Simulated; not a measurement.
# BaMg2As2: the cell at several levels of theory

One table from this session's results is given with a row withheld; the runs are named, their logs left out.

Code: an electronic-structure code. PAW datasets, plane waves, zero pressure. (Simulation; spin polarisation is off.)

### Starting point

Space group P-3m1 (No. 164), trigonal; conventional cell a = 4.493 Å, c = 7.770 Å, 27.17 Å³ an atom. Around Ba lie 6 As at 3.36 Å; around Mg lie 4 As at 2.70–2.71 Å; around As lie 4 Mg at 2.70–2.71 Å and 3 Ba at 3.36 Å.

Structure file:

```cif
data_structure
_symmetry_space_group_name_H-M 'P-3m1'
_symmetry_Int_Tables_number 164
_cell_length_a 4.4930
_cell_length_b 4.4930
_cell_length_c 7.7701
_cell_angle_alpha 90.000
_cell_angle_beta 90.000
_cell_angle_gamma 120.000
_cell_volume 135.84
loop_
_atom_site_label
_atom_site_type_symbol
_atom_site_symmetry_multiplicity
_atom_site_Wyckoff_symbol
_atom_site_fract_x
_atom_site_fract_y
_atom_site_fract_z
_atom_site_occupancy
Ba1 Ba 1 a 0.00000 0.00000 0.00000 1
Mg1 Mg 2 d 0.66667 0.33333 0.37726 1
As1 As 2 d 0.66667 0.33333 0.72476 1
```

Set-up of the first run:

File input.yaml:

```yaml
crystal:
  lattice:
    - [4.4929835553, 0.0, 0.0]
    - [-2.2464917776, 3.8910378977, 0.0]
    - [0.0, 0.0, 7.77005598]
  atoms:
    - { symbol: Ba, position: [0.0, 0.0, 0.0] }
    - { symbol: Mg, position: [0.66666667, 0.33333333, 0.3772635] }
    - { symbol: Mg, position: [0.33333333, 0.66666667, 0.6227365] }
    - { symbol: As, position: [0.66666667, 0.33333333, 0.72476472] }
    - { symbol: As, position: [0.33333333, 0.66666667, 0.27523528] }
kpoints:
  mp_grid: { grid: [6, 6, 4] }
hamiltonian:
  xc: pbe
scf:
  occupations: { method: fermi_dirac, width: 0.02 }
relax:
  f_tol: 0.005
  cell: {}
```

Command:

```console
> dft run input.yaml --threads 4 --pin off --max-ram 5529MiB --backend cpu --events-out ev --progress --plain --runs-dir out
```

Steps of the session up to this table: PBE: cell and atoms; Relaxation with r2SCAN; PBEsol: cell and atoms; Relaxation with LDA.

One table of the session follows, with a row left open; its other results are not shown here.

```
 level  a (Å)  c (Å)  volume (Å³/atom)
   PBE  4.512  7.764            27.376
r2SCAN  4.486  7.756            27.033
PBEsol      ?      ?                 ?
   LDA  4.416  7.569            25.567
```

**Question.** Estimate the row for PBEsol.

**Answer.** a (Å): 4.463; c (Å): 7.650; volume (Å³/atom): 26.398. In the column «a (Å)» it lies between LDA (4.416) and r2SCAN (4.486).

From the start to the first minimum the volume moved by +0.8 %. The volume runs from LDA (least) to PBE (most), a spread of 7.1 %, or 2.3 % in length if all axes shared it alike.

Wall times with 5 atoms in the input: PBEsol relaxation, 5.7 s; LDA relaxation, 6.5 s; r2SCAN relaxation, 11 s; PBE relaxation, 12 s. They ran on 4 threads of Intel Xeon Platinum 8488C (Sapphire Rapids). This isn't a like-for-like benchmark. The hosts were shared with other jobs. The program was a development build.
